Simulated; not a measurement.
## LuBrO: settings compared

Input:

```yaml
crystal:
  lattice:
    - [3.783797, 0.0, 0.0]
    - [0.0, 3.783797, 0.0]
    - [0.0, 0.0, 8.396601]
  atoms:
    - { symbol: Lu, position: [0.75, 0.75, 0.36724] }
    - { symbol: Lu, position: [0.25, 0.25, 0.63276] }
    - { symbol: Br, position: [0.25, 0.25, 0.1718] }
    - { symbol: Br, position: [0.75, 0.75, 0.8282] }
    - { symbol: O, position: [0.75, 0.25, 0.5] }
    - { symbol: O, position: [0.25, 0.75, 0.5] }
  symmetry: { tolerance: 0.0003 }
kpoints:
  mp_grid: { grid: [5, 5, 2], shift: [0, 0, 0] }
magnetization:
  spin_polarized: false
scf:
  occupations: { method: fermi_dirac }
hamiltonian:
  pseudopotentials: { kind: paw }
  xc: pbe
basis:
  ecutwfc: 420
output:
  forces: true
  stress: true
  eigenvalues: true
  write_density: true
  write_potential: true
  elf: true
  volumetric_format: npy
relax:
  max_steps: 40
  cell: {}
```

Launch command:

```bash
dft run input.yaml --threads 1 --pin off --max-ram 2560MiB --backend cpu --events-out ev --progress --plain --runs-dir out
```

Origin of the cell: a database entry, scaled a little.

The smearing width isn't typed, so it takes its default of 0.1 eV.

Output of this run (shortened):

```
Pseudopotentials: kind: paw
Pseudopotential: Lu, paw, valence charge 25, recommended cutoff 420 eV (normal), Lu.paw
Pseudopotential: Br, paw, valence charge 7, recommended cutoff 420 eV (normal), Br.paw
Pseudopotential: O, paw, valence charge 6, recommended cutoff 420 eV (normal), O.paw
Functional definition: PBE
  exchange = pbe_x(kappa = kappa, mu = beta*pi^2/3)
  correlation = pbe_c(beta = beta)
Crystal: 6 atoms, lattice volume = 120.215 Å³
Basis set: ecut = 420 eV, 2333 PW (Γ), exchange–correlation on 54×54×120 points (8 copies of the dense FFT grid, shifted against one another)
Bands: 46, of which v1, the nominal top of the filled ones, is band 38 counted from 1 (37 counted from 0)
Symmetry: 16 space group operations
Space group: P4/nmm (ITA 129), of the structure as read, at distance tolerance 1.5e-3 Å
[… 7 lines left out …]
Initial density: superposition of atomic densities (neutral atoms: chi_scale 0, normalization atom), corrected by the library's trained network
Functional: x = pbe(κ = 0.804, μ = 0.219515), c = pbe(β = 0.066725)
SCF iter   1: F=—  HF=-36178.017719 eV  Δρ=2.77e-3  dr2=3.18e-3
SCF iter   2: F=—  HF=-36178.013495 eV  Δρ=1.49e-3  dr2=7.43e-4  defer=1
SCF iter   3: F=—  HF=-36178.013139 eV  Δρ=8.06e-4  dr2=2.96e-4  defer=1
SCF iter   4: F=—  HF=-36178.012999 eV  Δρ=1.85e-4  dr2=3.63e-5  defer=1
SCF iter   5: F=—  HF=-36178.012975 eV  Δρ=7.30e-5  dr2=6.91e-6  defer=1
SCF iter   6: F=—  HF=-36178.012977 eV  Δρ=2.76e-5  dr2=1.07e-6  defer=1
SCF iter   7: F=-36178.012977 eV  HF=-36178.012977 eV  Δρ=1.00e-5  dr2=9.11e-8
relax step   1: F+E_penalty+E_count = -36178.012977 eV  Δ(F+E_penalty+E_count) = +0.000e0 eV  max|allowed force component| = 1.289e-1 eV/Å  Δτ_max = 0.0000 Å  P = +0.730 GPa  Ω = 120.215 Å³ […]
relax step   2: F+E_penalty+E_count = -36178.027959 eV  Δ(F+E_penalty+E_count) = -1.498e-2 eV  max|allowed force component| = 1.225e-1 eV/Å  Δτ_max = 0.0471 Å  P = +0.074 GPa  Ω = 124.191 Å³ […]
relax step   3: F+E_penalty+E_count = -36178.032590 eV  Δ(F+E_penalty+E_count) = -4.632e-3 eV  max|allowed force component| = 3.466e-2 eV/Å  Δτ_max = 0.0734 Å  P = -0.044 GPa  Ω = 126.917 Å³ […]
relax step   4: F+E_penalty+E_count = -36178.032651 eV  Δ(F+E_penalty+E_count) = -6.019e-5 eV  max|allowed force component| = 2.473e-2 eV/Å  Δτ_max = 0.0044 Å  P = -0.014 GPa  Ω = 127.406 Å³ […]
relax step   5: F+E_penalty+E_count = -36178.033042 eV  Δ(F+E_penalty+E_count) = -3.910e-4 eV  max|allowed force component| = 1.410e-4 eV/Å  Δτ_max = 0.0017 Å  P = +0.001 GPa  Ω = 127.326 Å³ […]
[… 3 lines left out …]
relax step   9: F+E_penalty+E_count = -36178.050736 eV  Δ(F+E_penalty+E_count) = +5.812e-4 eV  max|allowed force component| = 1.472e-4 eV/Å  Δτ_max = 0.0056 Å  P = +0.005 GPa  Ω = 131.690 Å³ […]
relax step  10: F+E_penalty+E_count = -36178.059291 eV  Δ(F+E_penalty+E_count) = -8.556e-3 eV  max|allowed force component| = 1.109e-3 eV/Å  Δτ_max = 0.0000 Å  P = +0.042 GPa  Ω = 131.690 Å³  stress off target by 1.25e-1 GPa […]
relax step  11: F+E_penalty+E_count = -36178.057600 eV  Δ(F+E_penalty+E_count) = +1.692e-3 eV  max|allowed force component| = 7.617e-3 eV/Å  Δτ_max = 0.0300 Å  P = +0.014 GPa  Ω = 133.333 Å³ […]
relax step  12: F+E_penalty+E_count = -36178.056728 eV  Δ(F+E_penalty+E_count) = +8.715e-4 eV  max|allowed force component| = 8.986e-4 eV/Å  Δτ_max = 0.0110 Å  P = +0.002 GPa  Ω = 133.911 Å³ […]
relax step  13: F+E_penalty+E_count = -36178.060794 eV  Δ(F+E_penalty+E_count) = -4.065e-3 eV  max|allowed force component| = 1.867e-4 eV/Å  Δτ_max = 0.0000 Å  P = +0.011 GPa  Ω = 133.911 Å³  stress off target by 4.96e-2 GPa […]
SCF 13 converged in 7 iterations: F = -36178.060794 eV  dr2 = 1.96e-11
basis re-selected at this cell: Δ(F+E_penalty+E_count) = -4.065e-3 eV, ΔP = +0.009 GPa vs the last step (what re-selecting the basis moved, of the pressure what is left beyond the Pulay corre […]
SCF converged after 7 iterations
Free energy (F): -36178.060794 eV
Harris-Foulkes:  -36178.060794 eV  (|F-HF|=1.46e-11)
Internal energy: -36178.060794 eV  (E = F + TS)
E sigma→0 (E₀):  -36178.060794 eV
Fermi energy:    8.508741 eV
--- Per-component energies (eV) ---
  E_band       = -260.281008
  E_kinetic    = 1456.689601
  E_local      = -25149.168101  (includes V_loc(G=0)·N_el)
  E_nonlocal   = 1390.089297
  E_hartree    = 11172.547171
  E_xc         = -1115.812517
  E_vxc        = -915.896677  (∫ρ·V_xc dr)
  E_paw        = -19557.358023  (= ΣΔE_a)
  E_vpaw       = 612.905264  (= ΣTr[D̂ρ^β])
  E_aug_tail   = 0.004986  (compensation charges beyond the density's cutoff)
  E_ewald      = -4375.053208
  E_smearing   = -0.000000  (= −TS)
  Σ components = -36178.060794   (vs F -36178.060794, Δ=0.00e0)
--- Forces (eV/Å), atoms counted from 1 ---
  atom   1  Lu     0.000000     0.000000    -0.000187
  atom   2  Lu    -0.000000    -0.000000     0.000187
  atom   3  Br    -0.000000    -0.000000     0.000180
  atom   4  Br     0.000000     0.000000    -0.000180
  atom   5  O      0.000000    -0.000000    -0.000000
  atom   6  O     -0.000000     0.000000     0.000000
  max |Σ_I F_I| component: 5.55e-17 eV/Å
--- Stress (GPa, compression-positive) ---
       -0.008476      -0.000000      -0.000000
       -0.000000      -0.008476      -0.000000
       -0.000000      -0.000000       0.049640
  P = ⅓ Tr σ = 0.0109 GPa (0.109 kbar)
--- Relaxed structure (10 steps of the walk, 10 accepted, 3 SCFs on fresh bases) ---
  F+E_penalty+E_count = -36178.060794 eV   max|allowed force component| = 1.867e-4 eV/Å   (the final SCF, on the basis selected at the relaxed cell)
  cell:  # Å, volume = 133.9109 Å³
    - [3.782164, 0.0, 0.0]
    - [0.0, 3.782164, 0.0]
    - [0.0, 0.0, 9.361276]
  atoms:
    - { symbol: Lu, position: [0.750000, 0.750000, 0.381092] }
    - { symbol: Lu, position: [0.25, 0.25, 0.618908] }
    - { symbol: Br, position: [0.25, 0.25, 0.201316] }
    - { symbol: Br, position: [0.750000, 0.750000, 0.798684] }
    - { symbol: O, position: [0.750000, 0.25, 0.500000] }
    - { symbol: O, position: [0.25, 0.750000, 0.500000] }
```

The same input was run again with these changes:

1. `kpoints.mp_grid.shift` [0, 0, 0] → [0.5, 0.5, 0.5]
2. `magnetization` { spin_polarized: false } → { spin_polarized: true } (starts: small); `basis.ecutwfc` 420 → "400 eV"; typed moments: Lu1 0.2, Lu2 0.2, Br3 0.2, Br4 0.2, O5 0.2, O6 0.2
3. `scf.mixing.algorithm` default → broyden; `scf.mixing.beta` default → 0.3; `scf.lower_state_search` default → standard
4. `hamiltonian.hubbard` default → { sites: [{ species: Br, l: p, u_eff: 20.0 }] }; `scf.max_iter` default → 75

| run | end | SCF iterations | volume (Å³/atom) | max force component (eV/Å) | moment (μB) | ΔE(σ→0) (meV/atom) |
| --- | --- | --- | --- | --- | --- | --- |
| base | converged | 103 | 22.32 | 0.000 | – | 0 |
| 1 | converged | 103 | 22.32 | 0.000 | – | -0.96 |
| 2 | converged | 130 | 22.34 | 0.001 | 0.00 | 3.55 |
| 3 | converged | 140 | 22.32 | 0.000 | – | 0.00 |
| 4 | converged | 119 | 24.49 | 0.001 | – | – |

Energies are compared only where functional, datasets, charge and starting cell are the same.

Not properties of the system: run 4 (an enormous U).

Caveats of the base run: no dispersion correction, so spacings can come out too large where layers or molecules are weakly bound; no spin-orbit coupling, though heavy elements are present; the relaxation held the start's symmetry, so the end may be a saddle point.

Run 2: a starting moment was lost; the cutoff lies below the datasets' advice.
Run 3: the end state was compared with a single point and may differ.

Time of the base run: 83 s of wall time on 1 CPU thread(s) of a shared host, from the program's own first density.
